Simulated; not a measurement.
# Gradients around a point defect in PbS with Sn replacing Pb

Defect: Sn replacing Pb, neutral cell, 24 atoms; a supercell of PbS (space group Cmcm) built from a Materials Project structure (computed, not necessarily an observed phase), with the ions relaxed around the defect (PBE).

Space group Amm2 (No. 38); a = 8.5586, b = 12.4797, c = 11.9826 Å.

| site | Wyckoff | site symmetry | x | y | z |
| --- | --- | --- | --- | --- | --- |
| Sn | 2b | mm2 | 0.5000 | 0.5000 | 0.6994 |
| Pb2 | 2a | mm2 | 0.0000 | 0.5000 | 0.7040 |
| Pb3 | 4e | m.. | 0.5000 | 0.6680 | 0.2043 |
| Pb4 | 4d | m.. | 0.0000 | 0.6662 | 0.2005 |
| Pb7 | 4c | .m. | 0.7446 | 0.5000 | 0.9612 |
| Pb9 | 8f | 1 | 0.7513 | 0.6668 | 0.4642 |
| S13 | 2b | mm2 | 0.5000 | 0.5000 | 0.4841 |
| S14 | 2a | mm2 | 0.0000 | 0.5000 | 0.4777 |
| S15 | 4e | m.. | 0.5000 | 0.6667 | 0.9790 |
| S16 | 4d | m.. | 0.0000 | 0.6677 | 0.9751 |
| S19 | 4c | .m. | 0.7512 | 0.5000 | 0.1888 |
| S21 | 8f | 1 | 0.7462 | 0.6642 | 0.6900 |

One atom of each set is listed; the run and its k-mesh use a cell of 24 atoms with edges of 8.65, 11.98, 8.56 Å.

Method: Kohn–Sham DFT, PBE, plane waves and PAW, scalar-relativistic, 420 eV cutoff, Γ-centred 3×3×2 k-points, Fermi–Dirac smearing 0.01 eV.

C_Q = eQV_zz/h, which is 24.18 MHz for Q = 1 b and V_zz = 10²¹ V/m²; η = (V_xx − V_yy)/V_zz.

Moments used: Q(33S) = -69.40 mb. A dash for C_Q marks nuclei without such a moment.

The last gradient column comes from a run on the pure host: its own cell of 4 atoms at the same lattice, PBE, 8×8×8 k-points, ions relaxed with PBE. Small differences can come from the two k-meshes.

Question: List the sites by distance from the defect with their parameters.

Answer: The run is not spin-polarised.

| site | atoms alike | distance (Å) | to the next image (Å) | V_zz (10²¹ V/m²) | η | C_Q (MHz) | V_zz (η) in the pure host |
| --- | --- | --- | --- | --- | --- | --- | --- |
| Sn | 1 | 0.00 | 8.56 | -16.53 | 0.04 | – | Pb -19.93 (0.14) |
| S13 | 1 | 2.58 | 7.11 | 2.00 | 0.32 | -3.36 | -0.40 (0.86) |
| S21 | 4 | 2.94 | 6.77 | 0.64 | 0.33 | -1.07 | -0.40 (0.86) |
| Pb7 | 2 | 3.77 | 7.17 | -18.35 | 0.09 | – | -19.93 (0.14) |
| S15 | 2 | 3.94 | 4.93 | -0.31 | 0.18 | 0.518 | -0.40 (0.86) |
| Pb9 | 4 | 4.11 | 5.66 | -20.8 | 0.12 | – | -19.93 (0.14) |
| Pb3 | 2 | 4.14 | 6.29 | -22.0 | 0.06 | – | -19.93 (0.14) |
| Pb2 | 1 | 4.28 | 4.28 | -19.77 | 0.16 | – | -19.93 (0.14) |
| S14 | 1 | 5.04 | 5.04 | -0.10 | 0.26 | 0.173 | -0.40 (0.86) |
| Pb4 | 2 | 5.97 | 5.97 | -21.1 | 0.08 | – | -19.93 (0.14) |
| S19 | 2 | 6.25 | 6.48 | 0.27 | 0.32 | -0.458 | -0.40 (0.86) |

The nearest sites are listed, then the nearest (where missing) and the farthest of each element: 11 of 12 sites, with |V_zz| up to 0.58 on the others.

Against the pure host, among the host's own atoms, the gradient tensor moves most on Pb3 at 4.14 Å, by 2.30 along its most changed direction (V_zz from -19.93 to -22.0); on S19, the farthest listed (6.25 Å), it moves by 0.44. On S13, S21 and S19 the largest value lies along another axis than in the host, so the two V_zz can't be compared directly.

The impurity has 5 S at 2.58–2.94 Å. Its isomer shift, from the density at the nucleus and a line fitted to measured compounds (rms miss 0.12 mm/s), is 3.43 mm/s against SnO₂, with ΔE_Q = 1.37 mm/s.

The defect repeats with the cell of 24 atoms, so it feels its images. Pb2, S14, Pb4 and S19 lie about as near to a second image as to the first, so V_zz and η there (zeros too) aren't those beside a lone defect. The relaxation keeps the site symmetry mm2 of the start, so the impurity can move only along its axis; a start off the site could end lower. Spin–orbit coupling is left out, which by the program's warning shifts gradients at and beside heavy atoms such as Pb by some per cent, and by up to a factor of two.

The relaxation (5 steps) took 7 min of wall time (7 min of CPU time) and 1.4 GiB at its peak, on 1 thread of Arm Neoverse V1 (aarch64; 8 cores open to the job, memory cap 3.0 GiB, no GPU), a shared host with a load of 0.9 a core.
